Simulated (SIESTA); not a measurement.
CaC2:

```
Ca C
1.0
    -1.93430    1.93430    3.20211
     1.93430   -1.93430    3.20211
     1.93430    1.93430   -3.20211
Ca C
1 2
Direct
  0.00000 0.00000 0.00000
  0.40211 0.40211 0.00000
  0.59789 0.59789 0.00000
```

The cell comes from a database or a generator and needn't be the stable form of this composition.

Base run:

- Program: SIESTA 5.4.2
- Functional: LDA
- Potentials or basis: PseudoDojo 0.4 standard (LDA files)
- Basis: DZP (energy shift 0.003 Ry; two zetas on semicore shells; d shell added on Ca)
- Grid cutoff: 800 Ry
- Energy shift: 0.003 Ry
- k mesh: 10 × 10 × 10
- Occupations: fermi-dirac, width 0.05 eV
- Spin: no spin polarisation

Its results: band gap on the k mesh 1.22 eV, indirect (least direct gap 2.27 eV); pressure -0.8 GPa; largest force 2.955 eV/Å.

Q: The run is repeated on the same cell with these changes: functional from LDA to PBEsol; potentials or basis from PseudoDojo 0.4 standard (LDA files) to PseudoDojo 0.4 standard (PBEsol files). What comes out?

A: Band gap on the k mesh 1.24 eV, indirect (least direct gap 2.29 eV); pressure 2.4 GPa; largest force 3.509 eV/Å.

Caveats: the basis of atomic orbitals isn't converged, which shifts pressures, moduli and gaps; forces of over 1 eV/Å show positions far from the minimum, so gaps and moduli don't describe the material at rest.

Wall times with 3 atoms in the input: LDA band structure, 82 s; PBEsol band structure, 85 s. They ran on one thread of Arm Neoverse V2. Launch command: `siesta CaC2.fdf > CaC2.out 2>&1`. The times give a sense of scale, and aren't a controlled comparison. The hosts were shared with other jobs.
